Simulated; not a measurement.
# SrZn2 (Imma)

These are results of DFT PBE, scalar-relativistic, plane waves, PAW, not measurements.

Plane waves to 420 eV, a k mesh through Γ of 10×10×10 on the computed 6-atom cell and Gaussian smearing (0.10 eV); no spin polarisation.

The structure is relaxed at this level of theory with its symmetry kept. Whether it is the stable form of this composition wasn't checked.

Symmetry: Imma, No. 74, orthorhombic system. Conventional cell: a = 4.779 Å, b = 7.775 Å, c = 7.806 Å, α = 90.00°, β = 90.00°, γ = 90.00°. Around Sr (site symmetry mm2) lie 12 Zn at 3.25 to 3.54 Å. Zn (site symmetry m) has 4 Zn at 2.74 to 2.86 Å as nearest neighbours.

```
Volume per atom                                                   : 24.17 Å³
Formation energy from the elements' standard states (uncorrected) : -0.242 eV/atom
Kohn–Sham band gap                                                : none (metal)
Density of states at the Fermi level                              : 3.24 states/eV per cell
Bader charges (e)                                                 : Sr (2 in the cell) 1.23, Zn (4 in the cell) -0.61
```

Cost: 1 run of about 5.8 core-minutes, on Arm Neoverse V1 (shared hosts).